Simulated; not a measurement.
A run of the program is set up as follows.

input.yaml

```yaml
crystal:
  lattice:
    - [3.2939890256, 1.9017854506, 2.0235195782]
    - [-3.2939890256, 1.9017854506, 2.0235195782]
    - [0.0, -3.8035709013, 2.0235195782]
  atoms:
    - { symbol: S, position: [0.541004, 0.541004, 0.541004] }
    - { symbol: O, position: [0.991493, 0.991493, 0.991493] }
    - { symbol: C, position: [0.797703, 0.797703, 0.797703] }
hamiltonian:
  xc: r2scan
  pseudopotentials: { kind: paw_fr }
  dispersion: d3bjatm
kpoints:
  mp_grid: { grid: [7, 7, 7] }
scf:
  occupations: { method: methfessel_paxton, width: 0.1 }
output:
  forces: true
  stress: true
  eigenvalues: true
  write_density: true
  write_potential: true
  elf: true
  volumetric_format: npy
magnetization:
  noncollinear: true
  spin_orbit: true
```

Potentials or basis: built-in PAW.

Launch:

```console
$ dft run input.yaml --threads 2 --pin off --max-ram 5120MiB --backend cpu --events-out ev --progress --plain --runs-dir out
```

(1) Estimate the band gap on the k mesh.

(2) Estimate the largest force.

## Answers

(1) 5.37 eV, indirect (least direct gap 5.48 eV).

(2) 1.586 eV/Å.

Caveat: odd divisions of the mesh miss points on the zone boundary, where band edges often lie, so the gap on the mesh can be too wide; the PAW data sets come from PBE, with cores solved anew for the run's functional, which leaves a small shift of forces and pressure; forces of over 1 eV/Å show positions far from the minimum, so gaps and moduli don't describe the material at rest.

Run time: the run behind this (3 atoms in its input) took 25 s on 2 threads of AMD EPYC 7R43 (Zen 3), with a peak memory of 0.75 GiB. The host was shared, and the program was a development build.
